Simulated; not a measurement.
Relax this structure to zero stress and force, keeping its symmetry:

```cif
data_structure
_symmetry_space_group_name_H-M 'P 1'
_symmetry_Int_Tables_number 1
_cell_length_a 6.0241
_cell_length_b 6.0241
_cell_length_c 4.0614
_cell_angle_alpha 90.000
_cell_angle_beta 90.000
_cell_angle_gamma 140.665
_cell_volume 93.42
loop_
_atom_site_label
_atom_site_type_symbol
_atom_site_fract_x
_atom_site_fract_y
_atom_site_fract_z
_atom_site_occupancy
Sn1 Sn 0.87683 0.12317 0.25000 1
Sn2 Sn 0.12317 0.87683 0.75000 1
S1 S 0.64783 0.35217 0.25000 1
S2 S 0.35217 0.64783 0.75000 1
```

Level of theory: DFT PBE, scalar-relativistic, plane waves, PAW.

Plane waves to 420 eV, a k mesh through Γ of 10×10×10 on the computed 4-atom cell and Gaussian smearing (0.02 eV); no spin polarisation.

Q: What does it relax to?

A: The volume goes up by 1.72 Å³/atom to 25.08 Å³/atom, and the energy falls by 11.6 meV/atom. Final structure:
```xyz
4
Lattice="2.0587 -5.9159 0.0000 2.0587 5.9159 0.0000 0.0000 0.0000 4.1185" Properties=species:S:1:pos:R:3 pbc="T T T"
Sn    2.0587   -4.3961    1.0296
Sn    2.0587    4.3961    3.0888
S     2.0587   -1.7959    1.0296
S     2.0587    1.7959    3.0888
```

This form isn't the usual stable structure of the compound, though it has been observed.

Cost: 1 run of about 1.6 core-minutes, on Intel Xeon Platinum 8488C (Sapphire Rapids) (shared hosts).